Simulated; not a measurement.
# TlI

```
CELL_PARAMETERS angstrom
2.29100 -6.46000 0.00000
2.29100 6.46000 0.00000
0.00000 0.00000 5.25100
ATOMIC_POSITIONS crystal
Tl 0.60800 0.39200 0.25000
Tl 0.39200 0.60800 0.75000
I 0.86670 0.13330 0.25000
I 0.13330 0.86670 0.75000
```

Atoms are numbered in the order listed.

The cell is COD entry 9008981, as deposited and not checked against the literature; nothing was relaxed.

No spin–orbit coupling, which matters for the heavy atoms here.

Levels of theory: DFT, PBE, all-electron LAPW, scalar-relativistic; DFT, PBE, PAW with the program's default frozen-core files, scalar-relativistic; DFT, PBE, all-electron PAW with datasets made for the crystal, scalar-relativistic.

For LAPW: a Γ-centred 7×7×6 k mesh, Fermi–Dirac smearing of 0.03 eV, basis error target 1 meV/atom, no spin polarisation. PAW takes a cutoff of 420 eV at this cell. The crystal-made all-electron datasets (AE datasets) take a cutoff of 240 eV at this cell. The runs share mesh, smearing and spin set-up. Values come from LAPW unless marked.

No spin–orbit coupling: at heavy atoms the gradients can be off by tens of per cent for that reason.

```yaml
Smallest_direct_gap_on_the_path: 2.25 eV
Volume_per_atom: 38.86 Å³
```

(1) Largest force: what does the calculation give?

(2) Give the computed value. Bader charges (from the PAW run).

(3) Stress xx, yy, zz (compression positive): what does the calculation give?

(4) Predict this quantity. Band gap.

(5) Löwdin charges (with 0.05 e of the cell spilling out of the atomic basis, so their sizes and signs hang on that basis): what does the calculation give?

(6) Pressure at this cell: what does the calculation give?

(7) Give the computed value. Field gradients Vzz (crystal-made datasets).

Answers

(1) 0.013 eV/Å on I3.

(2) Tl1 +0.55, I3 -0.55 e.

(3) 1.19, 1.13, 1.16 GPa.

(4) 2.10 eV, indirect from Z (0, 0, 0.5) to the line Σ0 (0.281, 0.281, 0)–Γ.

(5) Tl1 0.06, I3 -0.04 e.

(6) 1.16 GPa.

(7) Tl1 2.41 (η = 0.16), I3 2.43 (η = 0.19) in 10²¹ V/m².

Run times: 3 timed runs behind this (inputs of 4 atoms) took 40 s to 2.4 min of wall time each, on one thread (processor not recorded). The program was a development build.
